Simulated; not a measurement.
Se on a Te site in Te2W

Theory: DFT PBE+D3(BJ), scalar-relativistic, plane waves, PAW. Run with 420 eV cutoff, 3×3×2 k-mesh, shifted by half a step, Gaussian smearing of 0.01 eV, collinear spin in charge +1, -1 alone.

Host crystal, relaxed:

```
Te W
1.0
     3.49990    0.00000    0.00000
    -1.74995    3.03100    0.00000
     0.00000    0.00000   13.74281
Te W
4 2
Direct
  0.33333 0.66667 0.88284
  0.66667 0.33333 0.11716
  0.66667 0.33333 0.38284
  0.33333 0.66667 0.61716
  0.33333 0.66667 0.25000
  0.66667 0.33333 0.75000
```

Supercell of 24 atoms, rows in host cell vectors: 2 0 0; -2 -2 0; 0 0 -1. Atoms relax at the host's cell from a start displaced at random by 0.05 Å near the defect, so other minima may exist. The cell is small, so energies carry finite-size errors of tenths of an eV. The host's Kohn–Sham gap is 0.69 eV.

Spin-orbit coupling is left out, which matters for the bands and energies of heavy elements. Starting moments were lost in some runs.

Defect: Se on a Te site at (0.333, 0.667, 0.883) of the host cell, charge -1.

Q: Give the relaxed supercell.

A:
```
CELL_PARAMETERS angstrom
6.99980 0.00000 0.00000
-3.49990 -6.06200 0.00000
0.00000 0.00000 -13.74281
ATOMIC_POSITIONS crystal
Se 0.83324 0.16781 0.11041
Te 0.33699 0.17549 0.11997
Te 0.82556 0.66406 0.11997
Te 0.33644 0.66461 0.12053
Te 0.16596 0.33461 0.88431
Te 0.66657 0.33448 0.88421
Te 0.16626 0.83479 0.88647
Te 0.66643 0.83509 0.88431
Te 0.16840 0.33583 0.61886
Te 0.66535 0.33569 0.61892
Te 0.16628 0.83477 0.61649
Te 0.66521 0.83264 0.61886
Te 0.83326 0.16780 0.39992
Te 0.33758 0.17673 0.37418
Te 0.82432 0.66347 0.37418
Te 0.33709 0.66396 0.37359
W 0.83307 0.16798 0.75081
W 0.33138 0.16499 0.75171
W 0.83605 0.66966 0.75171
W 0.33138 0.66966 0.75172
W 0.11632 0.30844 0.24701
W 0.69130 0.30975 0.24700
W 0.16553 0.83552 0.24726
W 0.69261 0.88473 0.24701
```
Around the defect: 2 W at 2.54 Å, 1 W at 2.55 Å. The run ended with a moment of 0.11 μB, which may not be the ground spin state.

This form isn't the usual stable structure of the compound.

Wall time of the runs with 24 atoms in the input, where recorded: PBE+D3(BJ) single point, 5.5 s on 4 threads of AMD EPYC 7R43 (Zen 3); PBE+D3(BJ) relaxation (3 runs), 4.7 to 45 min each on 4 threads of Arm Neoverse V1. Launch command: `dft run input.yaml --threads 4 --pin off --max-ram 10240MiB --backend cpu --events-out ev --progress --plain --runs-dir out`. The times give a sense of scale, and aren't a controlled comparison. The machines were shared with other jobs. The program was a development build.
